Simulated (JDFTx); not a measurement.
**Th in JDFTx: the effect of functional**

Th:

```
CELL_PARAMETERS angstrom
-2.05500 2.05500 2.05500
2.05500 -2.05500 2.05500
2.05500 2.05500 -2.05500
ATOMIC_POSITIONS crystal
Th 0.00000 0.00000 0.00000
```

This isn't the form of Th at room conditions, which is fcc.

Alike in all runs:

| Quantity | Value |
| --- | --- |
| Program | JDFTx 1.7.0 (patched build) |
| Task | single point |
| Potentials or basis | unnamed-code-NC-SR-PBE with smoothed tails |
| Cutoff | 952 eV |
| Density cutoff | 3810 eV |
| k mesh | 9 × 9 × 9 |
| Occupations | fermi-dirac, width 0.05 eV |
| Spin | no spin polarisation |

```tsv
functional	pressure (GPa)
LDA	?
PBEsol	-6.3
RPBE	-2.0
BLYP	0.2
AM05	-6.1
revPBE	-2.4
```

Q: What does the run with functional LDA give?

A: Pressure -7.6 GPa.

Caveats: the potentials were made for another functional, which shifts forces and pressure.

Runs at the PBE level aren't shown here.

Run times: 6 timed runs behind this needed 3.6 to 4.4 min of wall time each (median 3.8 min), on one thread of Arm Neoverse N1. For example: PBEsol single point, 3.6 min; BLYP single point, 4.4 min. This isn't a like-for-like benchmark. The hosts were shared, so the times are rough.
